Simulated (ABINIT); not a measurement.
Runs of ABINIT 10.8.3 (patched build) on CaF2 (Fluorite). It takes space group Fm-3m (No. 225, cubic). The conventional cell has a = 5.462 Å, b = 5.462 Å, c = 5.462 Å, α = 90.00°, β = 90.00°, γ = 90.00°. Around Ca (site symmetry m-3m) lie 8 F at 2.37 Å. F (site symmetry -43m) has 4 Ca at 2.37 Å as nearest neighbours. 

| task | level | potentials or basis | k mesh | cutoff (eV) | fine-grid cutoff | mesh quality | gap on the mesh (eV) | pressure (GPa) |
| --- | --- | --- | --- | --- | --- | --- | --- | --- |
| single point | r2SCAN | JTH PAW PBE v2.0 | 3 × 3 × 3 | 762 | 1360.57 eV | coarse | 8.10 | -2.0 |
| single point | PBEsol | JTH PAW PBE v2.0 | 6 × 6 × 6 | 626 | 1224.51 eV | not flagged | 7.10 | -2.1 |
| band structure | PBEsol | JTH PAW PBE v2.0 | 8 × 8 × 8 | 626 | 1224.51 eV | not flagged | 7.10 | -2.1 |
| single point | PBEsol | JTH PAW PBE v2.0 | 3 × 3 × 3 | 626 | 1224.51 eV | coarse | 7.26 | -2.0 |
| band structure | LDA | JTH PAW LDA v2.0 | 8 × 8 × 8 | 626 | 1224.51 eV | not flagged | (a) | -6.7 |

Alike in all rows: no spin polarisation; cell as given; smearing fermi-dirac 0.05 eV.

**Question.** Estimate the missing entries.

**Answer.** (a) 6.91.

Caveats: some runs use coarse meshes; the PAW data sets were made with another functional, which shifts forces and pressure a little (some runs); an odd mesh through Γ misses points on the zone boundary, where band edges often lie (some runs).

Wall-clock times with 3 atoms in the input: PBEsol single point (2 runs), 17 to 29 s each; r2SCAN single point, 42 s; LDA band structure, 95 s; PBEsol band structure, 1.7 min. They ran on one thread of Arm Neoverse N1. Launch command: `abinit run.abi > log 2>&1`. The times give a sense of scale, and aren't a controlled comparison. The hosts were shared with other jobs, which can slow a run.
